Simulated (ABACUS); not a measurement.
# GaAs (F-43m) in ABACUS: a series of runs, part 2 of 2

ABACUS 3.10.1.

### Step 3. Equation of state, OLYP, 21.23 Å³/atom (volume scaled by 0.94)

run_abacus.py reads:

```python
"""ABACUS run from a structure file: ASE reads it, the script writes STRU, KPT and INPUT."""
import re
import subprocess
from ase.io import read
from ase.units import Bohr

atoms = read("GaAs.cif")
atoms = atoms[(-atoms.numbers).argsort(kind="stable")]  # ABACUS lists atoms element by element
pseudo = {'As': 'As.upf', 'Ga': 'Ga.upf'}
orbital = {}
magmoms = None
kmesh = [6, 6, 6]
params = {
    'suffix': 'GaAs',
    'calculation': 'scf',
    'basis_type': 'pw',
    'pseudo_dir': './',
    'symmetry': 1,
    'dft_functional': 'GGA_X_OPTX+GGA_C_LYP',
    'ecutwfc': 84,
    'pseudo_rcut': 10,
    'nspin': 1,
    'nbands': 18,
    'ks_solver': 'dav',
    'smearing_method': 'fd',
    'smearing_sigma': 0.00367493,
    'scf_thr': 1e-08,
    'scf_nmax': 100,
    'mixing_type': 'broyden',
    'mixing_beta': 0.7,
    'cal_force': 1,
    'cal_stress': 1,
    'kpar': 4,
}

symbols = atoms.get_chemical_symbols()
elements = list(dict.fromkeys(symbols))
lines = ["ATOMIC_SPECIES"] + [f"{e} {atoms.get_masses()[symbols.index(e)]:.4f} {pseudo[e]}" for e in elements]
if orbital:
    lines += ["", "NUMERICAL_ORBITAL"] + [orbital[e] for e in elements]
lines += ["", "LATTICE_CONSTANT", f"{1 / Bohr:.10f}", "", "LATTICE_VECTORS"]
lines += [" ".join(f"{x:.10f}" for x in v) for v in atoms.cell]
lines += ["", "ATOMIC_POSITIONS", "Direct"]
for e in elements:
    lines += ["", e, "0.0", str(symbols.count(e))]
    for i, p in enumerate(atoms.get_scaled_positions(wrap=False)):
        if symbols[i] == e:
            mag = "" if magmoms is None else " mag " + " ".join(str(x) for x in (magmoms[i] if isinstance(magmoms[i], list) else [magmoms[i]]))
            lines.append(" ".join(f"{x:.10f}" for x in p) + " 1 1 1" + mag)
open("STRU", "w").write("\n".join(lines) + "\n")
open("KPT", "w").write("K_POINTS\n0\nGamma\n%d %d %d 0 0 0\n" % tuple(kmesh))
open("INPUT", "w").write("INPUT_PARAMETERS\n" + "".join(f"{k:<20s}{v}\n" for k, v in params.items()))

done = subprocess.run(['mpirun', '-np', '4', 'abacus'])
if done.returncode:
    raise SystemExit(done.returncode)
log = open("OUT.GaAs/running_scf.log").read()
print("final energy (eV):", re.findall(r"FINAL_ETOT_IS (\S+)", log))
```

GaAs.cif reads:

```cif
data_GaAs
_cell_length_a 3.91615957
_cell_length_b 3.91615957
_cell_length_c 3.91615957
_cell_angle_alpha 60.00000000
_cell_angle_beta 60.00000000
_cell_angle_gamma 60.00000000
_space_group_name_H-M_alt 'P1'
_space_group_name_Hall 'P 1'
_space_group_IT_number 1
loop_
_space_group_symop_operation_xyz
'x,y,z'
loop_
_atom_site_label
_atom_site_type_symbol
_atom_site_symmetry_multiplicity
_atom_site_Wyckoff_symbol
_atom_site_fract_x
_atom_site_fract_y
_atom_site_fract_z
_atom_site_occupancy
As1 As 1 a 0.7500000000 0.7500000000 0.7500000000 1
Ga1 Ga 1 a 0.0000000000 0.0000000000 0.0000000000 1
```

Potentials or basis: PseudoDojo NC SR 0.4.1 PBE standard, plane waves.

Launch:

```console
$ OMP_NUM_THREADS=1 python run_abacus.py > log
```

running log:

```text
ABACUS v3.10.1

               Atomic-orbital Based Ab-initio Computation at UStc

 ------------------------------------------------------------------------------------

 READING GENERAL INFORMATION
                           global_out_dir = OUT.GaAs/
                           global_in_card = INPUT
                               pseudo_dir = ./
                              orbital_dir =
                                    DSIZE = 4
                                    GSIZE = 1

 READING UNITCELL INFORMATION
                                    ntype = 2
                  lattice constant (Bohr) = 1.88973
              lattice constant (Angstrom) = 1

 READING ATOM TYPE 1
                               atom label = As
                      L=0, number of zeta = 1
                      L=1, number of zeta = 1
                      L=2, number of zeta = 1
             number of atom for this type = 1

 READING ATOM TYPE 2
                               atom label = Ga
                      L=0, number of zeta = 1
                      L=1, number of zeta = 1
                      L=2, number of zeta = 1
             number of atom for this type = 1

                        TOTAL ATOM NUMBER = 2
DIRECT COORDINATES
    atom                   x                   y                   z     mag                  vx                  vy                  vz
taud_As1            0.7500000000        0.7500000000        0.7500000000  0.0000        0.0000000000        0.0000000000        0.0000000000
taud_Ga1            0.0000000000        0.0000000000        0.0000000000  0.0000        0.0000000000        0.0000000000        0.0000000000

                          Volume (Bohr^3) = 286.591
                             Volume (A^3) = 42.4684

 Lattice vectors: (Cartesian coordinate: in unit of a_0)
             +3.91616                  +0                  +0
             +1.95808            +3.39149                  +0
             +1.95808             +1.1305            +3.19753
 Reciprocal vectors: (Cartesian coordinate: in unit of 2 pi/a_0)
            +0.255352           -0.147428           -0.104247
                   -0           +0.294855           -0.104247
                   +0                  -0           +0.312741
 The esolver type has been set to : ksdft_pw

                PAO radial cut off (Bohr) = 10

 Read in pseudopotential file is As.upf
                     pseudopotential type = NC
          exchange-correlation functional = PBE
                 nonlocal core correction = 1
                        valence electrons = 15
                                     lmax = 2
                           number of zeta = 3
                     number of projectors = 6
                           L of projector = 0
                           L of projector = 0
                           L of projector = 1
                           L of projector = 1
                           L of projector = 2
                           L of projector = 2
 XC functional updated to : GGA_X_OPTX+GGA_C_LYP
          exchange-correlation functional = GGA_X_OPTX+GGA_C_LYP
                PAO radial cut off (Bohr) = 10

 Read in pseudopotential file is Ga.upf
                     pseudopotential type = NC
          exchange-correlation functional = PBE
                 nonlocal core correction = 1
                        valence electrons = 13
                                     lmax = 2
                           number of zeta = 3
                     number of projectors = 6
                           L of projector = 0
                           L of projector = 0
                           L of projector = 1
                           L of projector = 1
                           L of projector = 2
                           L of projector = 2
 XC functional updated to : GGA_X_OPTX+GGA_C_LYP
          exchange-correlation functional = GGA_X_OPTX+GGA_C_LYP
     initial pseudo atomic orbital number = 18

 SETUP THE ELECTRONS NUMBER
            electron number of element As = 15
      total electron number of element As = 15
            electron number of element Ga = 13
[... 110 lines left out ...]
       6  0.33333333  0.33333333  0.16666667  0.1111       8
[... 8 lines left out ...]
      15  0.50000000  0.33333333 -0.33333333  0.1111      52
      16  0.50000000  0.33333333 -0.16666667  0.0556      58

                               nkstot now = 16
[... K-POINTS DIRECT COORDINATES: 16 rows ...]

           k-point number in this process = 4
       minimum distributed K point number = 4
[... stars of the k points ...]

[... K-POINTS CARTESIAN COORDINATES: 4 rows ...]

[... K-POINTS DIRECT COORDINATES: 4 rows ...]

 SETUP PLANE WAVES FOR WAVE FUNCTIONS
     energy cutoff for wavefunc (unit:Ry) = 84
              fft grid for wave functions = [ 45, 45, 45 ]
                    number of plane waves = 4477
                         number of sticks = 361

 PARALLEL PW FOR WAVE FUNCTIONS
     PROC   COLUMNS(POT)             PW
        1            361           4477
 --------------- sum -------------------
        1            361           4477

 SETUP NONLOCAL PSEUDOPOTENTIALS IN PLANE WAVE BASIS
 As non-local projectors:
 projector 1 L=0
 projector 2 L=0
 projector 3 L=1
 projector 4 L=1
 projector 5 L=2
 projector 6 L=2
 Ga non-local projectors:
 projector 1 L=0
 projector 2 L=0
 projector 3 L=1
 projector 4 L=1
 projector 5 L=2
 projector 6 L=2
      TOTAL NUMBER OF NONLOCAL PROJECTORS = 36

 Init Non-Local PseudoPotential table :
 Init Non-Local-Pseudopotential done.

                                     npwx = 3750

 Make real space PAO into reciprocal space.
       max mesh points in Pseudopotential = 1001
     dq(describe PAO in reciprocal space) = 0.01
                                    max q = 1104

 number of pseudo atomic orbitals for As is 3
WARNING: norm of atomic wavefunction # 3 of atomic type As is 0.99996, renormalized

 number of pseudo atomic orbitals for Ga is 3
WARNING: norm of atomic wavefunction # 2 of atomic type Ga is 0.999997, renormalized
WARNING: norm of atomic wavefunction # 3 of atomic type Ga is 0.998668, renormalized

 -------------------------------------------
 SELF-CONSISTENT
 -------------------------------------------
                                 init_chg = atomic

 PW ALGORITHM --------------- ION=   1  ELEC=   1--------------------------------
 Notice: Threshold on eigenvalues was too large.
 hsover_error=0.28 > DRHO=0.0492571
 Origin diag ethr = 0.01
 New diag ethr = 0.000175918

 Density error is 0.0501763502561
                          Error Threshold = 0.000175918142551
----------------------------------------------------------
     Energy           Rydberg                 eV
----------------------------------------------------------
 E_KohnSham     -366.6839712073      -4988.9913736871
 E_Harris       -365.3355993771      -4970.6458337738
 E_Fermi        0.7444932162         10.1293498630
----------------------------------------------------------
[... 63 lines left out ...]
 Density error is 3.04736046575e-09
                          Error Threshold = 3.03850518065e-10
----------------------------------------------------------
     Energy           Rydberg                 eV
----------------------------------------------------------
 E_KohnSham     -366.6920767345      -4989.1016550422
 E_KS(sigma->0) -366.6920767329      -4989.1016550206
 E_Harris       -366.6919432779      -4989.0998392728
 E_band         -20.3560554027       -276.9583422802
 E_one_elec     -185.8863327903      -2529.1133062721
 E_Hartree      112.9760181962       1537.1175848194
 E_xc           -91.2953935338       -1242.1375532121
 E_Ewald        -202.4863686034      -2754.9683803342
 E_entropy(-TS) -0.0000000032        -0.0000000433
 E_descf        0.0000000000         0.0000000000
 E_exx          0.0000000000         0.0000000000
 E_Fermi        0.7825550556         10.6472077553
----------------------------------------------------------

 charge density convergence is achieved
 final etot is -4989.101655 eV
 EFERMI = 10.647207755 eV

 STATE ENERGY(eV) AND OCCUPATIONS    NSPIN == 1
 1/4 kpoint (Cartesian) = 0.0000 0.0000 0.0000 (3719 pws)
       1       -25.9830     0.00925926
       2       -25.9830     0.00925926
       3       -25.9830     0.00925926
       4       -25.9715     0.00925926
       5       -25.9715     0.00925926
       6       -5.37844     0.00925926
[... 59 lines left out ...]
       6       -5.45952      0.0370370
[... 10 lines left out ...]
      17        14.6987    2.38667e-37
      18        18.2980    1.30107e-68

------------------------------------------------------------------------------------------
 TOTAL-FORCE (eV/Angstrom)
------------------------------------------------------------------------------------------
                       As1         0.0000000000         0.0000000000         0.0000000000
                       Ga1         0.0000000000         0.0000000000         0.0000000000
------------------------------------------------------------------------------------------

----------------------------------------------------------------
 TOTAL-STRESS (KBAR)
----------------------------------------------------------------
       109.6093550660        -0.0000000000        -0.0000000000
        -0.0000000000       109.6093550656        -0.0000000011
        -0.0000000000        -0.0000000011       109.6093550641
----------------------------------------------------------------
 TOTAL-PRESSURE: 109.609355 KBAR

 --------------------------------------------
 !FINAL_ETOT_IS -4989.1016550422064029 eV
 --------------------------------------------
```

Results:

* Free energy: -4989.1017 eV
* Pressure: 11.0 GPa
* Band gap on the k mesh: 1.34 eV, direct

Caveat: the potentials were made for another functional, which shifts forces and pressure.

### Step 4. Equation of state, OLYP, 22.14 Å³/atom (volume scaled by 0.98)

run_abacus.py is that of step 3.

GaAs.cif, as its differences from that of step 3:

```diff
@@ -1,5 +1,5 @@
 data_GaAs
-_cell_length_a 3.91615957
-_cell_length_b 3.91615957
-_cell_length_c 3.91615957
+_cell_length_a 3.97093813
+_cell_length_b 3.97093813
+_cell_length_c 3.97093813
 _cell_angle_alpha 60.00000000
```

Launch:

```console
$ OMP_NUM_THREADS=1 python run_abacus.py > log
```

The run converged. Its results:

```
Free energy            : -4989.2026 eV
Pressure               : 7.0 GPa
Band gap on the k mesh : 1.02 eV, direct
```

Caveat: the potentials were made for another functional, which shifts forces and pressure.

### Step 5. Equation of state, OLYP, 23.04 Å³/atom (volume scaled by 1.02)

run_abacus.py is that of step 4.

GaAs.cif, as its differences from that of step 4:

```diff
@@ -1,5 +1,5 @@
 data_GaAs
-_cell_length_a 3.97093813
-_cell_length_b 3.97093813
-_cell_length_c 3.97093813
+_cell_length_a 4.02424568
+_cell_length_b 4.02424568
+_cell_length_c 4.02424568
 _cell_angle_alpha 60.00000000
```

Launch:

```console
$ OMP_NUM_THREADS=1 python run_abacus.py > log
```

Results (log left out):

```yaml
Free_energy: -4989.2636 eV
Pressure: 3.9 GPa
Band_gap_on_the_k_mesh: 0.72 eV, direct
```

Caveat: the potentials were made for another functional, which shifts forces and pressure.

### Step 6. Equation of state, OLYP, 23.94 Å³/atom (volume scaled by 1.06)

run_abacus.py is that of step 5.

GaAs.cif, as its differences from that of step 5:

```diff
@@ -1,5 +1,5 @@
 data_GaAs
-_cell_length_a 4.02424568
-_cell_length_b 4.02424568
-_cell_length_c 4.02424568
+_cell_length_a 4.07617715
+_cell_length_b 4.07617715
+_cell_length_c 4.07617715
 _cell_angle_alpha 60.00000000
```

Potentials or basis: PseudoDojo NC SR 0.4.1 PBE standard, plane waves.

Launch:

```console
$ OMP_NUM_THREADS=1 python run_abacus.py > log
```

It converged, with:

```
Free energy            : -4989.2923 eV
Pressure               : 1.3 GPa
Band gap on the k mesh : 0.43 eV, direct
```

Caveat: the potentials were made for another functional, which shifts forces and pressure.

### Step 7. Equation of state, OLYP

No new run: the results of the series are fitted here.

Results:

```
Equilibrium volume : 24.48 Å³/atom (rough: see the caveat)
Bulk modulus       : 56 GPa (rough)
```

Energy against volume, from the lowest point:
| volume (Å³/atom) | energy (meV/atom) |
| --- | --- |
| 21.234 | 95.33 |
| 22.138 | 44.85 |
| 23.041 | 14.34 |
| 23.945 | 0.00 |

Caveat: the minimum lies near or beyond the end of the volumes run; the potentials were made for another functional, which shifts forces and pressure.

### Step 8. Against experiment

Step 2. Against the measured gap of GaAs, 1.412 eV (direct; 300 K; “Evidence of valence band perturbations in GaAsN/GaAs(001): A combined variable-angle spectroscopic ellipsometry and modulated photoreflectance investigation”, 2008, arxiv:0805.2212), the calculated 0.87 eV is off by -0.55 eV. 3 values of this kind are on record (1.412 to 1.51 eV); this one was drawn at random among those near their median, those with a stated uncertainty first. Spin-orbit coupling on As, Ga is left out. The value is that of OLYP, without temperature or zero-point motion.
